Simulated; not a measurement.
# Li$_{3}$Sb: the gap against volume

Li$_{3}$Sb, Fm-3m, a = 6.550 Å. The structure is a COD entry; whether it is the stable form wasn't checked. The program: PBE, PAW, 420 eV, Γ-centred 8×8×8 mesh on 4 atoms, Gaussian smearing 0.02 eV; no spin polarisation. Symmetry fixes shape and atoms, so the cell is only scaled; x = ln(V/V0) with V0 = 17.564 Å³/atom. The gap is read at the mesh points alone.

```
      x gap y (eV)
-0.1278           ?
-0.0943       0.765
-0.0619       0.748
-0.0305       0.732
 0.0000       0.716
 0.0296       0.702
 0.0583       0.688
 0.0953       0.669
```

Question: Fit a straight line to the other rows, give the volume deformation potential of the gap and its pressure coefficient, and predict the missing gap. B0 = 32.4 GPa.

Answer: Means x = -0.0005000, y = 0.71714; Σ(Δx)² = 0.02701, ΣΔxΔy = -0.01361; the slope is their ratio. y = 0.7169 − 0.5039 x. The slope is the deformation potential a = dE_g/d ln V = -0.50 eV, and dE_g/dP = −a/B0 = 15.6 meV/GPa. At x = -0.1278 the fit asked for gives 0.781 eV. The run gave 0.783 eV, so the fit is 0.002 eV too low, a small miss on the scale of the series.

Spin-orbit coupling is left out, which matters for the bands of heavy elements. Semilocal functionals give gaps under the measured ones; changes of the gap mostly carry over better.

Cost: 8 runs of about 0.45 core-minutes in all, on Arm Neoverse V1 (shared hosts).